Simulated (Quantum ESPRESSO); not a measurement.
A calculation with Quantum ESPRESSO 7.5 of YAu (native input, structure typed inline):

File pw.in:

```
&CONTROL
  calculation = 'scf'
  prefix = 'pwscf'
  outdir = './tmp'
  pseudo_dir = './pseudo'
  tprnfor = .true.
  tstress = .true.
  disk_io = 'low'
/
&SYSTEM
  ibrav = 0
  nat = 2
  ntyp = 2
  ecutwfc = 60
  ecutrho = 440
  nbnd = 22
  occupations = 'smearing'
  smearing = 'fd'
  degauss = 0.00367493
/
&ELECTRONS
  conv_thr = 4d-10
  electron_maxstep = 120
  mixing_beta = 0.5
/
ATOMIC_SPECIES
Au   196.9666 Au_ONCV_PBE-1.0.oncvpsp.upf
Y     88.9058 Y_pbe_v1.uspp.F.UPF
CELL_PARAMETERS angstrom
   3.5590000000    0.0000000000    0.0000000000
   0.0000000000    3.5590000000    0.0000000000
   0.0000000000    0.0000000000    3.5590000000
ATOMIC_POSITIONS crystal
Au     0.0000000000    0.0000000000    0.0000000000
Y      0.5000000000    0.5000000000    0.5000000000
K_POINTS automatic
8 8 8 0 0 0
```

pp_density.in

```
&INPUTPP
  prefix = 'pwscf'
  outdir = './tmp'
  filplot = 'density.dat'
  plot_num = 0
/
&PLOT
  nfile = 1
  filepp(1) = 'density.dat'
  iflag = 3
  output_format = 6
  fileout = 'density.cube'
/
```

pp_potential.in

```
&INPUTPP
  prefix = 'pwscf'
  outdir = './tmp'
  filplot = 'potential.dat'
  plot_num = 11
/
&PLOT
  nfile = 1
  filepp(1) = 'potential.dat'
  iflag = 3
  output_format = 6
  fileout = 'potential.cube'
/
```

Potentials or basis: SSSP 1.3 efficiency PBE.

The run is started by

```bash
$ OMP_NUM_THREADS=1 pw.x -in pw.in > pw.out
$ OMP_NUM_THREADS=1 pp.x -in pp_density.in > pp_density.out
$ OMP_NUM_THREADS=1 pp.x -in pp_potential.in > pp_potential.out
```

Question: Write the same calculation in another form: ASE script, structure typed inline.

Answer: As run:

Contents of run.py:

```python
import numpy as np
from ase.calculators.espresso import Espresso, EspressoProfile
from ase import Atoms

atoms = Atoms(['Au', 'Y'],
              cell=[[3.559, 0.0, 0.0], [0.0, 3.559, 0.0], [0.0, 0.0, 3.559]],
              scaled_positions=[[0.0, 0.0, 0.0], [0.5, 0.5, 0.5]],
              pbc=True)

input_data = {
    'control': {'calculation': 'scf', 'prefix': 'pwscf', 'outdir': './tmp', 'tprnfor': True, 'tstress': True, 'disk_io': 'nowf'},
    'system': {'ecutwfc': 60.0, 'ecutrho': 440.0, 'nbnd': 22, 'occupations': 'smearing', 'smearing': 'fd', 'degauss': 0.00367493},
    'electrons': {'conv_thr': 4e-10, 'electron_maxstep': 120, 'mixing_beta': 0.5},
}
pseudopotentials = {'Au': 'Au_ONCV_PBE-1.0.oncvpsp.upf', 'Y': 'Y_pbe_v1.uspp.F.UPF'}
profile = EspressoProfile(command='pw.x', pseudo_dir='pseudo')
dft = Espresso(profile=profile, input_data=input_data, pseudopotentials=pseudopotentials, kpts=(8, 8, 8), koffset=(0, 0, 0))
atoms.calc = dft

print(f'energy {atoms.get_potential_energy():.8f} eV')
print('forces (eV/A)')
print(np.round(atoms.get_forces(), 6))
print('stress (eV/A^3, Voigt)')
print(np.round(atoms.get_stress(), 8))
print(f'Fermi level {dft.get_fermi_level():.4f} eV')
```

Potentials or basis: SSSP 1.3 efficiency PBE.

The run is started by

```bash
$ OMP_NUM_THREADS=1 python run.py
```

Both were run:

|  | native input, structure typed inline | ASE script, structure typed inline |
| --- | --- | --- |
| Pressure | 3.2 GPa | 3.2 GPa |
| Band gap on the k mesh | none (metal or under the smearing width) | none (metal or under the smearing width) |

Keys that steer only the numerical path or the files written may differ.

Timing: of two timed runs behind this (PBE single point; inputs of 2 atoms), the shorter took 32 s of wall time and the longer 33 s, on one thread of Arm Neoverse V1. The hosts were shared, so the times are rough.
